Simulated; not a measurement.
Crystal: HgTe.

```xyz
6
Lattice="4.6554 0.0000 0.0000 -2.3277 4.0317 0.0000 0.0000 0.0000 10.4232" Properties=species:S:1:pos:R:3 pbc="T T T"
Hg    3.1837    0.0000    3.4744
Hg   -1.5918    2.7571    6.9488
Hg    0.7359    1.2746    0.0000
Te    2.3949    0.0000    8.6860
Te   -1.1974    2.0740    1.7372
Te    1.1303    1.9577    5.2116
```

Measurements of this composition are mostly on another form, of space group No. 216.

- Program: an electronic-structure code
- Task: relaxation of cell and atoms
- Functional: LDA
- Potentials or basis: built-in PAW
- Cutoff: 420 eV (not typed: the program's choice for these potentials)
- k mesh: 7 × 7 × 3
- Occupations: fermi-dirac, width 0.05 eV
- Spin: no spin polarisation

At the start: volume 32.61 Å³/atom.

Question: How do energy, volume and symmetry change on relaxing?

Answer: It ends after 8 steps and the volume is 28.58 Å³/atom (-12.4 %); space group P3_121 (No. 152, to 0.05 Å).

The path:
| step | energy change (eV) | largest force (eV/Å) | volume (Å³) |
| --- | --- | --- | --- |
| 1 | 0.0000 | 0.1206 | 195.64 |
| 2 | -0.2076 | 0.3643 | 169.48 |
| 3 | -0.2598 | 0.1107 | 174.04 |
| 4 | -0.2850 | 0.0615 | 172.29 |
| 5 | -0.2886 | 0.0842 | 172.20 |
| 6 | -0.2918 | 0.0069 | 170.91 |
| 7 | -0.2919 | 0.0007 | 171.47 |
| 8 | -0.2868 | 0.0008 | 171.47 |

Final structure:
```
CELL_PARAMETERS angstrom
4.43498 0.00000 0.00000
-2.21749 3.84080 0.00000
0.00000 0.00000 10.06646
ATOMIC_POSITIONS crystal
Hg 0.64252 0.00000 0.33333
Hg 0.00000 0.64252 0.66667
Hg 0.35748 0.35748 0.00000
Te 0.54959 0.00000 0.83333
Te 0.00000 0.54959 0.16667
Te 0.45041 0.45041 0.50000
```

Caveat: the plane-wave basis is chosen anew once the cell has moved, so the energies of steps on either side of that aren't comparable; the PAW data sets come from PBE, with cores solved anew for the run's functional, which leaves a small shift of forces and pressure.

A run of the LDA cell relaxation behind this (6 atoms in its input) needed 97 s (wall time) on one thread of Intel Xeon at 2.3 GHz, with a peak memory of 0.53 GiB. Launch command: `dft run input.yaml --threads 1 --pin off --max-ram 3584MiB --backend cpu --events-out ev --progress --plain --runs-dir out`. The host was shared with other jobs. The program was a development build.
